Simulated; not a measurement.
## SrMg$_{2}$Sb$_{2}$: projected DOS by orbital

```xyz
5
Lattice="4.7000 0.0000 0.0000 -2.3500 4.0703 0.0000 0.0000 0.0000 7.8300" Properties=species:S:1:pos:R:3 pbc="T T T"
Sr    0.0000    0.0000    0.0000
Mg    0.0000    2.7135    4.9219
Mg    2.3500    1.3568    2.9081
Sb    0.0000    2.7135    2.0131
Sb    2.3500    1.3568    5.8169
```

Atom numbers follow the list: Sr1, Mg2, Mg3, Sb4, Sb5.

The cell is COD entry 7221201, as deposited and not checked against the literature; nothing was relaxed.

No spin–orbit coupling, which matters for the heavy atoms here.

These are results of DFT, PBE, all-electron LAPW, scalar-relativistic, not measurements.

Settings: a Γ-centred 8×8×4 k mesh, Fermi–Dirac smearing of 0.03 eV, basis error target 1 meV/atom, no spin polarisation.

States per eV for one atom of each kind, in 0.4 eV bins named by their centres, from the valence-band top, projected on a minimal set of Löwdin-orthogonalised atomic shells; orbitals are real harmonics on the Cartesian axes, equal curves share a column, and empty bins are left out, as is all above 3.7 eV, near the top of the computed bands.

Sb4 5p:

```
# E all pz px=py
-9.0 0.01 0.01 0.00
-8.6 0.02 0.01 0.00
-3.8 0.25 0.04 0.10
-3.4 1.84 0.63 0.60
-3.0 0.67 0.26 0.21
-2.6 0.44 0.07 0.18
-2.2 1.00 0.32 0.34
-1.8 1.87 0.58 0.64
-1.4 2.11 0.70 0.70
-1.0 2.66 1.05 0.81
-0.6 1.12 0.34 0.39
-0.2 0.26 0.08 0.09
1.4 0.03 0.00 0.01
1.8 0.07 0.01 0.03
2.2 0.11 0.03 0.04
2.6 0.19 0.06 0.07
3.0 0.22 0.08 0.07
3.4 0.19 0.08 0.05
```

Sr1 5s:

```
# E all
-9.4 0.04
-9.0 0.12
-8.6 0.21
-8.2 0.07
-3.8 0.05
-3.4 0.20
-3.0 0.05
-2.6 0.06
-2.2 0.14
-1.8 0.12
-1.4 0.06
-1.0 0.05
-0.6 0.01
1.4 0.02
1.8 0.06
2.2 0.26
2.6 0.34
3.0 0.30
3.4 0.25
```

Mg2 3s:

```
# E all
-9.4 0.04
-9.0 0.19
-8.6 0.26
-8.2 0.02
-3.8 0.10
-3.4 0.69
-3.0 0.22
-2.6 0.07
-2.2 0.07
-1.8 0.06
-1.4 0.03
-1.0 0.02
1.0 0.01
1.4 0.05
1.8 0.13
2.2 0.27
2.6 0.47
3.0 0.44
3.4 0.34
```

Sb4 5s:

```
# E all
-9.4 0.09
-9.0 0.56
-8.6 2.00
-8.2 1.53
-3.8 0.01
-3.4 0.13
-3.0 0.08
-2.6 0.02
-2.2 0.03
-1.8 0.03
-1.4 0.02
-1.0 0.01
1.8 0.02
2.2 0.06
2.6 0.07
3.0 0.07
3.4 0.06
```

Timing: the run behind this (5 atoms in its input) took 50 s of wall time on 2 threads of Arm Neoverse V1. Command: `dft run input.yaml --threads 2 --pin off --max-ram 6144MiB --backend cpu --events-out ev --progress --plain --runs-dir out`. The host was shared, and the program was a development build.
